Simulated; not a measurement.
The system is EuZn2P2.

```
Eu Zn P
1.0
     4.06419    0.00000    0.00000
    -2.03209    3.51969    0.00000
     0.00000    0.00000    6.91073
Eu Zn P
1 2 2
Direct
  0.00000 0.00000 0.00000
  0.33333 0.66667 0.63406
  0.66667 0.33333 0.36594
  0.33333 0.66667 0.27023
  0.66667 0.33333 0.72977
```

The cell is a database's computed one.

Base run:

```yaml
Program: an electronic-structure code
Functional: PBE
Potentials_or_basis: built-in PAW
Cutoff: 300 eV
Density_cutoff: 1200 eV
k_mesh: 8 × 8 × 4
Occupations: fermi-dirac, width 0.05 eV
Spin: collinear spin, ferromagnetic start
Starting_moments: "[7.0, 0.0, 0.0, 0.0, 0.0] μB"
```

Its results: band gap on the k mesh none (metal or under the smearing width); pressure 0.8 GPa; net moment 7.00 μB per cell; site moments Eu +6.73; Zn +0.00; P -0.02 μB; largest force 0.228 eV/Å.

Task: The run is repeated on the same cell with these changes: functional from PBE to RPBE; cutoff from 300 eV to 420 eV (not typed: the program's choice for these potentials). What comes out?

Result: Band gap on the k mesh none (metal or under the smearing width); pressure 3.0 GPa; net moment 7.00 μB per cell; site moments Eu +6.73; Zn +0.00; P -0.03 μB; largest force 0.240 eV/Å.

RPBE binds less tightly than PBE, so the same cell stands under more pressure.

Caveats: spin-orbit coupling is left out, which moves the levels of the heavy elements; a cell with one magnetic atom can't hold antiferromagnetic order, which such compounds often take; without U or exact exchange the f levels are misplaced, which can close gaps and shift moments and volumes; the pressure holds a Pulay correction of +6.6 GPa for the finite cutoff (some runs); the cutoff lies under the one recommended for these potentials (some runs); the PAW data sets come from PBE, with cores solved anew for the run's functional, which leaves a small shift of forces and pressure (some runs).

Wall times with 5 atoms in the input: PBE single point, 7.7 s; RPBE band structure, 23 s. They ran on 2 threads of Arm Neoverse V2. Launch command: `dft run input.yaml --threads 2 --pin off --max-ram 5120MiB --backend cpu --events-out ev --progress --plain --runs-dir out`. Each time covers all that its run computed. The hosts were shared, and the program was a development build.
